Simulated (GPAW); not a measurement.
Here is a GPAW 26.7.0 calculation.

run.py

```python
from ase import Atoms
from ase.eos import EquationOfState
from ase.io import Trajectory
from ase.units import GPa
from gpaw import GPAW, PW

atoms = Atoms(['Hg', 'Hg', 'Hg', 'S', 'S', 'S'],
              cell=[[4.145, 0.0, 0.0],
                    [-2.0725, 3.5896752987, 0.0],
                    [0.0, 0.0, 9.496]],
              scaled_positions=[[0.2802, 0.2802, 0.0],
                                [0.0, 0.7198, 0.3333333333],
                                [0.7198, 0.0, 0.6666666667],
                                [0.5111, 0.5111, 0.5],
                                [0.0, 0.4889, 0.8333333333],
                                [0.4889, 0.0, 0.1666666667]],
              pbc=True)

traj = Trajectory('eos.traj', 'w')
volumes, energies = [], []
for x in [0.94, 0.96, 0.98, 1.0, 1.02, 1.04, 1.06]:
    a = atoms.copy()
    a.set_cell(atoms.cell * x**(1 / 3), scale_atoms=True)
    calc = GPAW(mode=PW(600),
                xc='PBE',
                kpts={'size': (5, 5, 2), 'gamma': True},
                occupations={'name': 'fermi-dirac', 'width': 0.05},
                nbands=44,
                convergence={'density': 1e-05, 'energy': 1e-05},
                maxiter=150,
                txt=f'eos-{x:.2f}.txt')
    a.calc = calc
    energies.append(a.get_potential_energy(force_consistent=True))
    volumes.append(a.get_volume())
    p = -a.get_stress()[:3].mean() / GPa
    calc.write(f'eos-{x:.2f}.gpw')
    traj.write(a)
    print(f'{x:.2f} {volumes[-1]:10.4f} A^3 {energies[-1]:14.6f} eV {p:9.3f} GPa', flush=True)

v0, e0, B = EquationOfState(volumes, energies, eos='birchmurnaghan').fit()
print(f'V0 = {v0:.4f} A^3, E0 = {e0:.6f} eV, B0 = {B / GPa:.2f} GPa')
```

Potentials or basis: GPAW PAW data sets (gpaw-data 1.2.1), pw.

The run is started by

```sh
$ OMP_NUM_THREADS=1 python run.py
```

(1) Estimate the equilibrium volume.

(2) Predict the bulk modulus at fixed shape and positions.

Answers

(1) 25.37 Å³/atom (rough: see the caveat).

(2) 54 GPa (rough).

Caveat: the minimum lies near or beyond the end of the volumes run; the cell was scaled at fixed shape and fractional positions, which overstates the stiffness of a crystal with free parameters, most of all of layers and chains.

Run time: the PBE equation of state behind this (6 atoms in its input) took 18 min on one thread of Intel Xeon at 2.5 GHz (Skylake/Cascade Lake). The host was shared with other jobs.
